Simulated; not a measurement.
## One structure, 3 elements: Ca2Bi, Sr2Bi, Ba2Bi

Plane-wave DFT with scalar-relativistic PAW potentials, cutoff 420 eV, Γ-centred meshes chosen by cell and gap, Gaussian smearing with energies taken to zero width. Every cell was relaxed (cell and atoms) in a run of its own, within the symmetry of its start. Functional: PBEsol.

All members share space group I4/mmm and the same sites; only the element on one set of sites changes (Ca, Sr, Ba). Members needn't be the stable form of their composition. Energies over the elements, where given, are against the elements' standard states in the same functional (H₂, N₂, O₂ and halogens uncorrected, Hg as a solid). The first member:

Space group I4/mmm (No. 139). a = 4.783 Å, b = 4.783 Å, c = 16.821 Å, α = 90.00°, β = 90.00°, γ = 90.00°
```csv
atom,site,symmetry,x,y,z
Ca,4c,mmm.,0.0000,0.5000,0.0000
Ca,4e,4mm,0.0000,0.0000,0.3258
Bi,4e,4mm,0.0000,0.0000,0.1364
```

```tsv
compound	V (Å³/atom)	a (Å)	c (Å)	energy over elements (eV/atom)
Ca2Bi	32.07	4.783	16.821	-0.809
Ba2Bi	42.95	5.206	19.018	-0.829
```

Task: Predict the member with Sr.

Result: V (Å³/atom) 37.85, a (Å) 5.038, c (Å) 17.895, energy over elements (eV/atom) -0.800. Interpolating linearly in period between Ca and Ba would give 37.51 Å³/atom (0.9 % too small), with -0.819 eV/atom over the elements. Over the whole series the volume grows at each step down the group; all are metallic on the mesh; binding against the elements is strongest for Ba.

Spin-orbit coupling is left out, which matters for the bands of heavy elements. For Tl, Pb and Bi spin-orbit coupling shifts energies too.

Time and hardware: 7 timed runs behind this needed 0.71 s to 3.2 min of wall time each (median 5.3 s), on 1 to 4 threads of Intel Xeon 6975P-C (Granite Rapids), where recorded. Launch command of the longest: `dft run input.yaml --threads 1 --pin off --max-ram 2560MiB --backend cpu --events-out ev --progress --plain --runs-dir out`. Some hosts were shared, so the times are rough. The program was a development build.
